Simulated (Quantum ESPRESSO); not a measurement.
# RbCl (Fm-3m) in Quantum ESPRESSO: a series of runs

The runs below take RbCl through dielectric tensor, with LDA.

Everything below comes from runs of Quantum ESPRESSO 7.5. Logs are shortened: lines on timing, memory, paths and dates and some standing lists are left out, and cuts for length are marked.

**What was measured.**

From a printed reference work, textbook, for a bulk crystal of RbCl at 80 K: high-frequency dielectric constant 2.19.

The runs below are set against these values where they give the same quantity.

## (1) Starting point

The structure is cubic, space group Fm-3m (No. 225). The conventional cell has a = 6.548 Å, b = 6.548 Å, c = 6.548 Å, α = 90.00°, β = 90.00°, γ = 90.00°. Rb (site symmetry m-3m) has 6 Cl at 3.27 Å as nearest neighbours. Cl (site symmetry m-3m) has 6 Rb at 3.27 Å as nearest neighbours.

## (2) Dielectric tensor, LDA

Input file pw.in:

```
&CONTROL
  calculation = 'scf'
  prefix = 'pwscf'
  outdir = './tmp'
  pseudo_dir = './pseudo'
  tprnfor = .true.
  tstress = .true.
  disk_io = 'low'
/
&SYSTEM
  ibrav = 0
  nat = 2
  ntyp = 2
  ecutwfc = 56
  nbnd = 14
  occupations = 'smearing'
  smearing = 'fd'
  degauss = 0.00367493
/
&ELECTRONS
  conv_thr = 4d-10
  electron_maxstep = 120
  mixing_beta = 0.5
/
ATOMIC_SPECIES
Rb    85.4678 Rb.upf
Cl    35.4500 Cl.upf
CELL_PARAMETERS angstrom
   0.0000000000    3.2740000000    3.2740000000
   3.2740000000    0.0000000000    3.2740000000
   3.2740000000    3.2740000000    0.0000000000
ATOMIC_POSITIONS angstrom
Rb     0.0000000000    0.0000000000    0.0000000000
Cl     3.2740000000    3.2740000000    3.2740000000
K_POINTS automatic
8 8 8 1 1 1
```

Input file scf2.in:

```
&CONTROL
  calculation = 'scf'
  prefix = 'pwscf'
  outdir = './tmp'
  pseudo_dir = './pseudo'
  tprnfor = .true.
  tstress = .true.
  disk_io = 'low'
/
&SYSTEM
  ibrav = 0
  nat = 2
  ntyp = 2
  ecutwfc = 56
  nbnd = 14
  occupations = 'fixed'
/
&ELECTRONS
  conv_thr = 1d-13
  electron_maxstep = 120
  mixing_beta = 0.5
  startingpot = 'file'
  startingwfc = 'file'
/
ATOMIC_SPECIES
Rb    85.4678 Rb.upf
Cl    35.4500 Cl.upf
CELL_PARAMETERS angstrom
   0.0000000000    3.2740000000    3.2740000000
   3.2740000000    0.0000000000    3.2740000000
   3.2740000000    3.2740000000    0.0000000000
ATOMIC_POSITIONS angstrom
Rb     0.0000000000    0.0000000000    0.0000000000
Cl     3.2740000000    3.2740000000    3.2740000000
K_POINTS automatic
8 8 8 1 1 1
```

Input file ph.in:

```
dielectric of RbCl
&INPUTPH
  prefix = 'pwscf'
  outdir = './tmp'
  tr2_ph = 1d-18
  fildyn = 'dyn'
  niter_ph = 90
  alpha_mix(1) = 0.7
  epsil = .true.
  trans = .false.
  zeu = .true.
/
0.0000000000 0.0000000000 0.0000000000
```

Potentials or basis: PseudoDojo 0.4.1 SR LDA standard.

Started as:

```sh
> OMP_NUM_THREADS=1 pw.x -in pw.in > pw.out
> OMP_NUM_THREADS=1 pw.x -in scf2.in > scf2.out
> OMP_NUM_THREADS=1 ph.x -in ph.in > ph.out
```

pw.out:

```text
This program is part of the open-source Quantum ESPRESSO suite
     for quantum simulation of materials; please cite
[... 9 lines left out ...]
     --------------------
     sticks:   dense  smooth     PW     G-vecs:    dense   smooth      PW
     Sum        1177    1177    361                26813    26813    4477

     Using Slab Decomposition

     bravais-lattice index     =            0
     lattice parameter (alat)  =       8.7497  a.u.
     unit-cell volume          =     473.6555 (a.u.)^3
     number of atoms/cell      =            2
     number of atomic types    =            2
     number of electrons       =        16.00
     number of Kohn-Sham states=           14
     kinetic-energy cutoff     =      56.0000  Ry
     charge density cutoff     =     224.0000  Ry
     scf convergence threshold =      4.0E-10
     mixing beta               =       0.5000
     number of iterations used =            8  plain     mixing
     Exchange-correlation= SLA  PW   NOGX NOGC
                           (   1   4   0   0   0   0   0)

     celldm(1)=   8.749687  celldm(2)=   0.000000  celldm(3)=   0.000000
     celldm(4)=   0.000000  celldm(5)=   0.000000  celldm(6)=   0.000000

[... 8 lines left out ...]
               b(3) = (  0.707107  0.707107 -0.707107 )

     PseudoPot. # 1 for Rb read from file:
     Rb.upf
     Pseudo is Norm-conserving + core correction, Zval =  9.0
     Generated using ONCVPSP code by D. R. Hamann
     Using radial grid of 2226 points,  6 beta functions with:
                l(1) =   0
                l(2) =   0
                l(3) =   1
                l(4) =   1
                l(5) =   2
                l(6) =   2

     PseudoPot. # 2 for Cl read from file:
     Cl.upf
     Pseudo is Norm-conserving + core correction, Zval =  7.0
     Generated using ONCVPSP code by D. R. Hamann
     Using radial grid of 1016 points,  6 beta functions with:
                l(1) =   0
                l(2) =   0
                l(3) =   1
                l(4) =   1
                l(5) =   2
                l(6) =   2

     atomic species   valence    mass     pseudopotential
     Rb                9.00    85.46780     Rb( 1.00)
     Cl                7.00    35.45000     Cl( 1.00)

     48 Sym. Ops., with inversion, found

   Cartesian axes

     site n.     atom                  positions (alat units)
         1        Rb     tau(   1) = (   0.0000000   0.0000000   0.0000000  )
         2        Cl     tau(   2) = (   0.7071068   0.7071068   0.7071068  )

     number of k points=    60  Fermi-Dirac smearing, width (Ry)=  0.0037
                       cart. coord. in units 2pi/alat
        k(    1) = (   0.0441942   0.0441942   0.0441942), wk =   0.0078125
        k(    2) = (   0.1325825   0.1325825  -0.0441942), wk =   0.0234375
        k(    3) = (   0.2209709   0.2209709  -0.1325825), wk =   0.0234375
        k(    4) = (   0.3093592   0.3093592  -0.2209709), wk =   0.0234375
        k(    5) = (  -0.3093592  -0.3093592   0.3977476), wk =   0.0234375
        k(    6) = (  -0.2209709  -0.2209709   0.3093592), wk =   0.0234375
[... 52 lines left out ...]
        k(   59) = (   0.3093592   0.3093592   0.3093592), wk =   0.0078125
        k(   60) = (  -0.3093592  -0.3093592   0.9280777), wk =   0.0234375

     Dense  grid:    26813 G-vectors     FFT dimensions: (  45,  45,  45)

     Initial potential from superposition of free atoms

     starting charge      15.9799, renormalised to      16.0000
     Starting wfcs are    9 randomized atomic wfcs +    5 random wfcs

     Self-consistent Calculation

     iteration #  1     ecut=    56.00 Ry     beta= 0.50
     Davidson diagonalization with overlap
     ethr =  1.00E-02,  avg # of iterations =  6.5

     Threshold (ethr) on eigenvalues was too large:
     Diagonalizing with lowered threshold

     Davidson diagonalization with overlap
     ethr =  4.64E-04,  avg # of iterations =  2.6

     total energy              =     -87.28628027 Ry
     estimated scf accuracy    <       0.07262061 Ry

     iteration #  2     ecut=    56.00 Ry     beta= 0.50
     Davidson diagonalization with overlap
     ethr =  4.54E-04,  avg # of iterations =  2.6

     total energy              =     -87.30291572 Ry
     estimated scf accuracy    <       0.00492847 Ry

     iteration #  3     ecut=    56.00 Ry     beta= 0.50
     Davidson diagonalization with overlap
     ethr =  3.08E-05,  avg # of iterations =  5.5

     total energy              =     -87.30334758 Ry
     estimated scf accuracy    <       0.00084733 Ry

     iteration #  4     ecut=    56.00 Ry     beta= 0.50
     Davidson diagonalization with overlap
     ethr =  5.30E-06,  avg # of iterations =  3.8

     total energy              =     -87.30338327 Ry
     estimated scf accuracy    <       0.00000486 Ry

     iteration #  5     ecut=    56.00 Ry     beta= 0.50
     Davidson diagonalization with overlap
     ethr =  3.03E-08,  avg # of iterations =  3.0

     total energy              =     -87.30338533 Ry
     estimated scf accuracy    <       0.00000039 Ry

     iteration #  6     ecut=    56.00 Ry     beta= 0.50
     Davidson diagonalization with overlap
     ethr =  2.44E-09,  avg # of iterations =  2.3

     total energy              =     -87.30338538 Ry
     estimated scf accuracy    <       0.00000004 Ry

     iteration #  7     ecut=    56.00 Ry     beta= 0.50
     Davidson diagonalization with overlap
     ethr =  2.26E-10,  avg # of iterations =  2.7

     total energy              =     -87.30338539 Ry
     estimated scf accuracy    <          4.8E-09 Ry

     iteration #  8     ecut=    56.00 Ry     beta= 0.50
     Davidson diagonalization with overlap
     ethr =  2.98E-11,  avg # of iterations =  2.3

     End of self-consistent calculation

          k = 0.0442 0.0442 0.0442 (  3368 PWs)   bands (ev):

   -22.9529 -11.0663  -6.9981  -6.9981  -6.9964   0.8279   0.8604   0.8604
     5.5713   8.5516   8.6444   8.6444   9.6964   9.6964

          k = 0.1326 0.1326-0.0442 (  3366 PWs)   bands (ev):

   -22.9495 -11.0788  -7.0148  -6.9949  -6.9858   0.6010   0.7664   0.8291
     6.0498   8.3492   8.8357   9.0450   9.9189  10.0981

          k = 0.2210 0.2210-0.1326 (  3362 PWs)   bands (ev):

   -22.9430 -11.1025  -7.0269  -6.9986  -6.9772   0.2650   0.6273   0.6991
     7.0015   8.2704   9.4082   9.7406  10.5330  10.8620

          k = 0.3094 0.3094-0.2210 (  3347 PWs)   bands (ev):

   -22.9371 -11.1234  -7.0284  -7.0071  -6.9749   0.0146   0.5258   0.5656
     7.9499   8.4344  10.2650  10.5638  11.2823  11.7265

          k =-0.3094-0.3094 0.3977 (  3349 PWs)   bands (ev):

   -22.9353 -11.1294  -7.0206  -7.0154  -6.9776  -0.0521   0.5082   0.5146
     8.2486   8.5431  10.7391  10.8917  11.7130  11.9351

          k =-0.2210-0.2210 0.3094 (  3351 PWs)   bands (ev):

   -22.9387 -11.1171  -7.0187  -7.0126  -6.9790   0.0845   0.5591   0.5988
     7.6733   8.3266  10.0206  10.2930  11.1045  11.3594
[... 86 lines left out ...]
          k = 0.0442-0.4861 0.5745 (  3345 PWs)   bands (ev):

   -22.9308 -11.0501  -7.2322  -7.1073  -7.0328   0.4156   0.5742   0.6392
     7.5401   9.0734   9.7597  10.4338  11.6080  11.8248

          k = 0.1326-0.3977 0.4861 (  3349 PWs)   bands (ev):

   -22.9328 -11.0896  -7.1383  -7.0645  -6.9983   0.1673   0.5496   0.5756
     8.1636   8.5526  10.2933  10.6210  11.1525  12.4405

          k = 0.2210-0.3094 0.3977 (  3346 PWs)   bands (ev):

   -22.9354 -11.1197  -7.0438  -7.0214  -6.9848   0.0116   0.5142   0.5527
     8.1620   8.4532  10.5261  10.7995  11.3540  11.9245

          k =-0.6629 0.0442 0.0442 (  3336 PWs)   bands (ev):

   -22.9307 -11.0150  -7.2815  -7.1088  -7.1079   0.5256   0.7435   0.7597
     6.7808   8.6430  10.2032  10.8285  11.0987  12.4426

          k =-0.5745 0.1326-0.0442 (  3353 PWs)   bands (ev):

   -22.9321 -11.0393  -7.2142  -7.1128  -7.0668   0.4333   0.6600   0.7340
     7.0756   8.4227  10.3184  10.9441  11.2237  11.9999

          k =-0.4861 0.2210-0.1326 (  3348 PWs)   bands (ev):

   -22.9340 -11.0828  -7.1074  -7.0829  -7.0186   0.2251   0.5592   0.6452
     7.7448   8.2826  10.4991  10.8691  11.2873  11.5170

          k =-0.4861 0.0442 0.0442 (  3361 PWs)   bands (ev):

   -22.9353 -11.0516  -7.1364  -7.0846  -7.0834   0.3352   0.7570   0.7687
     7.0499   7.7227  10.5202  10.9510  11.3194  11.3307

          k =-0.3977 0.1326-0.0442 (  3358 PWs)   bands (ev):

   -22.9386 -11.0791  -7.0754  -7.0492  -7.0313   0.2510   0.6819   0.7567
     7.3833   7.4973  10.4077  10.4453  10.6347  11.1641

          k =-0.3094 0.0442 0.0442 (  3362 PWs)   bands (ev):

   -22.9438 -11.0805  -7.0422  -7.0415  -6.9902   0.3224   0.7907   0.8010
     6.6877   7.6358   9.8001   9.8327  10.0771  10.8484

          k = 0.1326 0.1326 0.1326 (  3347 PWs)   bands (ev):

   -22.9480 -11.0855  -7.0019  -7.0019  -6.9888   0.5241   0.7546   0.7546
     6.2772   8.3669   9.0400   9.0400  10.1607  10.1607

          k = 0.2210 0.2210 0.0442 (  3366 PWs)   bands (ev):

   -22.9440 -11.0948  -7.0485  -6.9940  -6.9740   0.3198   0.6366   0.7766
     6.8037   8.1842   9.2135   9.7783  10.2935  10.8125

          k = 0.3094 0.3094-0.0442 (  3364 PWs)   bands (ev):

   -22.9382 -11.1018  -7.0964  -7.0029  -6.9757   0.1441   0.5422   0.7101
     7.6026   8.2193   9.7658  10.3574  10.7581  11.6877

          k =-0.3094-0.3094 0.5745 (  3347 PWs)   bands (ev):

   -22.9340 -11.1025  -7.1148  -7.0234  -6.9963   0.0936   0.5223   0.5923
     8.1801   8.5107  10.3203  10.5956  11.0437  12.4199

          k =-0.2210-0.2210 0.4861 (  3341 PWs)   bands (ev):
[... 99 lines left out ...]
          k =-0.1326-0.3094 0.7513 (  3334 PWs)   bands (ev):

   -22.9310 -11.0608  -7.2014  -7.1351  -6.9937   0.3240   0.5954   0.6027
     8.0089   8.5702  10.1009  10.1492  11.7234  12.2259

          k =-0.8397 0.2210 0.2210 (  3345 PWs)   bands (ev):

   -22.9323 -11.0785  -7.1635  -7.0525  -7.0340   0.2441   0.5609   0.5868
     7.8787   8.7268  10.4138  10.4888  11.2247  12.0428

          k = 0.3094 0.3094 0.3094 (  3359 PWs)   bands (ev):

   -22.9362 -11.1313  -7.0110  -7.0110  -6.9711  -0.0508   0.5176   0.5176
     8.1388   8.5200  10.6579  10.6579  11.7652  11.7652

          k =-0.3094-0.3094 0.9281 (  3340 PWs)   bands (ev):

   -22.9346 -11.1179  -7.0597  -7.0198  -6.9895   0.0119   0.5170   0.5359
     8.2488   8.5352  10.6429  10.7957  11.2939  12.2778

     the Fermi energy is     3.8437 ev

!    total energy              =     -87.30338539 Ry
     estimated scf accuracy    <          3.7E-10 Ry
     smearing contrib. (-TS)   =      -0.00000000 Ry
     internal energy E=F+TS    =     -87.30338539 Ry

     The total energy is F=E-TS. E is the sum of the following terms:
     one-electron contribution =     -20.56385763 Ry
     hartree contribution      =      15.55210394 Ry
     xc contribution           =     -23.02682163 Ry
     ewald contribution        =     -59.26481006 Ry

     convergence has been achieved in   8 iterations

     Forces acting on atoms (cartesian axes, Ry/au):

     atom    1 type  1   force =    -0.00000000   -0.00000000    0.00000000
     atom    2 type  2   force =     0.00000000   -0.00000000    0.00000000

     Total force =     0.000000     Total SCF correction =     0.000000

     Computing stress (Cartesian axis) and pressure

          total   stress  (Ry/bohr**3)                   (kbar)     P=      -14.28
  -0.00009707  -0.00000000  -0.00000000          -14.28       -0.00       -0.00
  -0.00000000  -0.00009707  -0.00000000           -0.00      -14.28       -0.00
  -0.00000000  -0.00000000  -0.00009707           -0.00       -0.00      -14.28

=------------------------------------------------------------------------------=
   JOB DONE.
=------------------------------------------------------------------------------=
```

Wall time 3.5 min (1 thread of Intel Xeon 6975P-C (Granite Rapids), shared host); peak memory 0.1 GiB.

Results:

```
Free energy                             : -1187.8231 eV
Pressure                                : -1.4 GPa
Electronic dielectric tensor (diagonal) : 2.43
Born charges (mean of the diagonal)     : Rb +1.16; Cl -1.16 e
```

Levels at points of the mesh, in eV from the valence-band top:
| k point | band 4 | band 5 | band 6 | band 7 | band 8 | band 9 | band 10 | band 11 | band 12 | band 13 |
| --- | --- | --- | --- | --- | --- | --- | --- | --- | --- | --- |
| (0.06, 0.06, 0.06) | -7.86 | -7.86 | -0.03 | 0.00 | 0.00 | 4.71 | 7.69 | 7.78 | 7.78 | 8.84 |

Electronic dielectric tensor:
```
2.43 0.00 0.00
0.00 2.43 0.00
0.00 0.00 2.43
```

Born effective charge tensors (e):
atom 1, Rb
```
1.16 0.00 0.00
0.00 1.16 0.00
0.00 0.00 1.16
```
atom 2, Cl
```
-1.16  0.00  0.00
 0.00 -1.16  0.00
 0.00  0.00 -1.16
```

(Part 1 of 2 ends here.)
